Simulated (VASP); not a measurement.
Runs of VASP 6.6.1 on EuZn2P2. Symmetry: P-3m1, No. 164, trigonal system. Conventional cell: a = 4.064 Å, b = 4.064 Å, c = 6.911 Å, α = 90.00°, β = 90.00°, γ = 120.00°. Eu (site symmetry -3m) is surrounded by 6 P at 3.00 Å. Zn (site symmetry 3m) has 4 P at 2.44 to 2.51 Å as nearest neighbours. P (site symmetry 3m) is surrounded by 4 Zn at 2.44 to 2.51 Å. The cell is a database's computed one.

| task | level | cell | cutoff (eV) | smearing | gap on the mesh (eV) | pressure (GPa) | moment (μB) | relaxed volume (Å³/atom) | largest force (eV/Å) |
| --- | --- | --- | --- | --- | --- | --- | --- | --- | --- |
| relaxation of cell and atoms | PBE | relaxed | 600 | fermi-dirac 0.05 eV | none | 0.0 | 6.99 | 19.84 | 0.01 |
| single point | PBE | as given | 520 | gaussian 0.014 eV | none | 0.5 | 7.00 | - | 0.23 |
| relaxation of cell and atoms | PBE+D4 | relaxed | 600 | fermi-dirac 0.05 eV | none | 0.1 | 6.99 | (a) | 0.01 |
| single point | PBE | as given | 520 | gaussian 0.011 eV | none | 0.5 | 7.00 | - | 0.23 |

Alike in all rows: potentials or basis VASP PAW PBE potentials, release 64 (Eu, Zn, P); spin collinear, ferromagnetic start; k mesh 8 × 8 × 4.

Estimate the missing entries.

(a) 19.04.

Caveats: spin-orbit coupling is left out, which moves the levels of the heavy elements; a cell with one magnetic atom can't hold antiferromagnetic order, which such compounds often take; without U or exact exchange the f levels are misplaced, which can close gaps and shift moments and volumes; pairwise dispersion overbinds metals, which lowers pressure and volume (some runs).

A k mesh can miss the band edges, and the runs leave out spin-orbit coupling on Eu.

A gap of «none» marks a metal or a gap under the smearing width.

Wall time of the runs with 5 atoms in the input: PBE single point (2 runs), 3.5 to 4.8 min each; PBE+D4 cell relaxation, 24 min; PBE cell relaxation, 24 min. They ran on one MPI rank of Intel Xeon 6975P-C (Granite Rapids) or Intel Xeon Platinum 8375C (Ice Lake). Launch command: `mpirun -np 1 vasp_std > vasp.out`. Each time covers all that its run computed. The hosts were shared, so the times are rough.
